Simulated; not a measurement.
Method: DFT PBE, scalar-relativistic, plane waves, PAW, and for the lanthanide a 4f-in-core norm-conserving potential. Settings: cutoff 770 eV, Γ-centred meshes spaced at most about 0.3 Å⁻¹, and about 0.25 Å⁻¹ or finer for metals (2π included), Gaussian smearing. No spin polarisation.

These are static total energies at zero pressure.

Problem. Which of these relaxed structures of ErB2C2 is the lowest in energy?
1.

```xyz
10
Lattice="6.0794 0.0000 0.0000 0.0000 3.3543 0.0000 0.0000 0.0000 5.7856" Properties=species:S:1:pos:R:3 pbc="T T T"
Er    1.5198    0.0000    5.2929
Er    4.5595    0.0000    0.4927
B     1.5198    1.6771    1.6925
B     4.5595    1.6771    4.0931
B     0.0000    1.6771    2.8928
B     3.0397    1.6771    2.8928
C     2.9710    1.6771    1.4013
C     6.0107    1.6771    4.3843
C     0.0687    1.6771    1.4013
C     3.1083    1.6771    4.3843
```

2.

```xyz
10
Lattice="5.3337 0.0000 0.0000 0.0000 5.3337 0.0000 0.0000 0.0000 3.5063" Properties=species:S:1:pos:R:3 pbc="T T T"
Er    0.0000    0.0000    0.0000
Er    2.6668    2.6668    0.0000
B     1.9388    4.6056    1.7532
B     0.7281    1.9388    1.7532
B     3.3949    0.7281    1.7532
B     4.6056    3.3949    1.7532
C     0.8647    3.5316    1.7532
C     1.8021    0.8647    1.7532
C     4.4690    1.8021    1.7532
C     3.5316    4.4690    1.7532
```

Solution. 2. The other, cell 1, lies 0.58 eV/atom higher. Forms: cell 2 P4/mbm; cell 1 Pmma. Cell 1 holds B–B chains (shortest 1.94 Å); in cell 2 the shortest B–B distance is 2.06 Å, near bonding range too. Origin: cell 1, invented; cell 2, reached from a cell as deposited in COD.

Cells relaxed within their symmetry can be saddle points. Some candidate types were left out of the draw beforehand, so a known form may be missing.

The lanthanide is trivalent by construction, without f bands, f moments or other valences.
